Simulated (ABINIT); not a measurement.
A calculation with ABINIT 10.8.3 (patched build) of SnAu (Yuanjiangite) (native input, structure typed inline):

File run.abi:

```
pp_dirpath "./"
pseudos "Au.GGA_PBE-JTH.xml, Sn.GGA_PBE-JTH.xml"

acell 8.1522785016 8.1522785016 10.4161703989
rprim
     1.0000000000     0.0000000000     0.0000000000
    -0.5000000000     0.8660254038     0.0000000000
     0.0000000000     0.0000000000     1.0000000000
ntypat 2
znucl 79 50
natom 4
typat 1 1 2 2
xred
     0.0000000000     0.0000000000     0.5000000000
     0.0000000000     0.0000000000     0.0000000000
     0.6666666667     0.3333333333     0.7500000000
     0.3333333333     0.6666666667     0.2500000000

ecut 598.650497 eV
pawecutdg 44.0
pawxcdev 0

kptopt 1
ngkpt 7 7 5
nshiftk 1
shiftk 0.0 0.0 0.0

ixc 11

nband 30
occopt 3
tsmear 0.05 eV

nstep 100
tolvrs 1.0e-9

iomode 3
prtwf 0
prtden 0
prteig 0
prtebands 0
enunit 1
```

Potentials or basis: JTH PAW PBE v2.0.

The run is started by

```console
$ abinit run.abi > log 2>&1
```

Q: Write the same calculation in another form: ASE script, structure typed inline.

A: As run:

File run.py:

```python
import json, os
import numpy as np
from ase.units import GPa
from ase.calculators.abinit import Abinit, AbinitProfile
from ase import Atoms

atoms = Atoms(['Au', 'Au', 'Sn', 'Sn'],
              cell=[[4.314, 0.0, 0.0], [-2.157, 3.7360335919, 0.0], [0.0, 0.0, 5.512]],
              scaled_positions=[[0.0, 0.0, 0.5], [0.0, 0.0, 0.0], [0.6666666667, 0.3333333333, 0.75], [0.3333333333, 0.6666666667, 0.25]],
              pbc=True)

profile = AbinitProfile(command='abinit', pp_paths=[os.path.abspath('pseudos')])
params = dict(
    pps='pawxml', xc='PBE',
    ecut=598.6505,
    pawecutdg=1197.301,
    pawxcdev=0,
    kptopt=1,
    ngkpt=[7, 7, 5],
    nshiftk=1,
    shiftk=[0.0, 0.0, 0.0],
    ixc=11,
    nband=30,
    occopt=3,
    tsmear=0.05,
    nstep=100,
    tolvrs=1e-09,
    prtwf=0,
    prtden=0,
)

atoms.calc = Abinit(profile=profile, directory='run', **params)
energy = atoms.get_potential_energy()
forces = atoms.get_forces()
stress = atoms.get_stress()
print(f'energy {energy:.6f} eV')
print('forces (eV/A)')
print(np.round(forces, 5))
print('stress (GPa, Voigt, tension positive)', np.round(stress / GPa, 4))
json.dump(dict(energy=energy, forces=forces.tolist(), stress=stress.tolist(), cell=atoms.cell.tolist(), frac=atoms.get_scaled_positions(wrap=False).tolist()), open('results.json', 'w'))
```

Potentials or basis: JTH PAW PBE v2.0.

Command:

```bash
$ python run.py
```

Both were run:

|  | native input, structure typed inline | ASE script, structure typed inline |
| --- | --- | --- |
| Pressure | 6.6 GPa | 6.6 GPa |
| Band gap on the k mesh | none (metal or under the smearing width) | none (metal or under the smearing width) |
| Valence electrons inside the program's atomic spheres | Au 9.59; Sn 11.91 | Au 9.59; Sn 11.91 |

Keys that steer only the numerical path or the files written may differ.

Time and hardware: of two timed runs behind this (PBE single point; inputs of 4 atoms), the shorter took 4 min of wall time and the longer 4.1 min, on one thread of Arm Neoverse V1. The hosts were shared with other jobs.
